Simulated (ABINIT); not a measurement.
Here is an ABINIT 10.8.3 (patched build) calculation.

run.abi

```
# Pseudopotentials
pp_dirpath "./"
pseudos "La.GGA_PBE-JTH.xml, Zn.GGA_PBE-JTH.xml"

# Structure
acell 3*1.0
rprim
     7.0864729673     0.0000000000     0.0000000000
     0.0000000000     7.0864729673     0.0000000000
     0.0000000000     0.0000000000     7.0864729673
ntypat 2
znucl 57 30
natom 2
typat 1 2
xred
     0.5000000000     0.5000000000     0.5000000000
     0.0000000000     0.0000000000     0.0000000000

# Plane-wave basis
ecut 22.0
pawecutdg 44.0

# k points
kptopt 1
ngkpt 7 7 7
nshiftk 1
shiftk 0.0 0.0 0.0

# Exchange and correlation
ixc 11

# Bands and occupations
nband 19
occopt 3
tsmear 0.05 eV

# SCF cycle
nstep 100
tolvrs 1.0e-9

# Output
iomode 3
prtwf 0
prtden 0
prteig 0
prtebands 0
```

Potentials or basis: JTH PAW PBE v2.0.

The run is started by

```console
$ abinit run.abi > log 2>&1
```

(1) What does it give for the band gap on the k mesh?

(2) Predict the pressure.

Answers

(1) none (metal or under the smearing width).

(2) 0.7 GPa.

Cost: the PBE single point behind this (2 atoms in its input) needed 28 s on one thread of Arm Neoverse V2. The host was shared with other jobs, which can slow a run.
